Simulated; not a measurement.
# Calculated 37Cl NMR of the central transition for RbNbCl6

Cell: a Materials Project structure (computed, not necessarily an observed phase), atoms as given.

```cif
data_RbNbCl6
_symmetry_space_group_name_H-M 'C2/c'
_symmetry_Int_Tables_number 15
_cell_length_a 12.0882
_cell_length_b 6.2777
_cell_length_c 12.2077
_cell_angle_alpha 90.000
_cell_angle_beta 101.714
_cell_angle_gamma 90.000
loop_
_atom_site_label
_atom_site_type_symbol
_atom_site_symmetry_multiplicity
_atom_site_Wyckoff_symbol
_atom_site_fract_x
_atom_site_fract_y
_atom_site_fract_z
Rb Rb 4 e 0.5000 0.3934 0.7500
Nb Nb 4 c 0.2500 0.7500 0.5000
Cl5 Cl 8 f 0.4205 0.8954 0.6055
Cl9 Cl 8 f 0.7141 0.0854 0.6647
Cl13 Cl 8 f 0.1486 0.9429 0.0366
```

One atom of each set is listed; the run and its k-mesh use a cell of 16 atoms with edges of 6.81, 6.81, 12.21 Å.

Level of theory: DFT, PBE, plane waves and PAW (field gradients read without the response of the frozen cores, which leaves them typically 4 to 6 % off), scalar-relativistic, 420 eV cutoff, Γ-centred 5×5×3 k-points, Fermi–Dirac smearing 0.02 eV.

37Cl has I = 3/2 and Q = -63.93 mb (Pyykkö 2018); at 21.1 T its Larmor frequency is ν₀ = 73.4 MHz. Only the quadrupole interaction is simulated: positions count from each site's isotropic chemical shift, and shift anisotropy, dipolar and J coupling are left out.

Task: What does the 37Cl spectrum (static powder) show for each site?

Result: 

```json
{"site": "Cl5", "first shell": "1 Nb at 2.38 Å", "C_Q (MHz)": "-12.1", "η": "0.15", "P_Q (MHz)": "12.1", "δ_QIS (ppm)": "-682", "breadth (kHz)": "292"}
{"site": "Cl9", "first shell": "1 Nb at 2.38 Å", "C_Q (MHz)": "-11.2", "η": "0.30", "P_Q (MHz)": "11.3", "δ_QIS (ppm)": "-597", "breadth (kHz)": "280"}
{"site": "Cl13", "first shell": "1 Nb at 2.37 Å", "C_Q (MHz)": "-10.8", "η": "0.16", "P_Q (MHz)": "10.8", "δ_QIS (ppm)": "-544", "breadth (kHz)": "236"}
```

δ_QIS = −(ν_Q²/30ν₀²)[I(I+1) − 3/4](1 + η²/3) × 10⁶ ppm with ν_Q = 3|C_Q|/[2I(2I−1)]; it falls as 1/B₀² in ppm, and the breadth as 1/B₀ in kHz.

At Cl5, Cl9 and Cl13 V_zz points along its bond to Nb (within 3°) in each case.

Without spin–orbit coupling (the program notes it for Nb) the gradients can shift by some per cent, and by up to a factor of two, as the program warns.

Time and hardware: the run behind this (16 atoms in its input) took 19 s of wall time on one thread of AMD EPYC 9R45 (Zen 5), with a peak memory of 1 GiB. Command: `dft run input.yaml --threads 1 --pin off --max-ram 3072MiB --backend cpu --events-out ev --progress --plain --runs-dir out`. The host was shared with other jobs. The program was a development build.
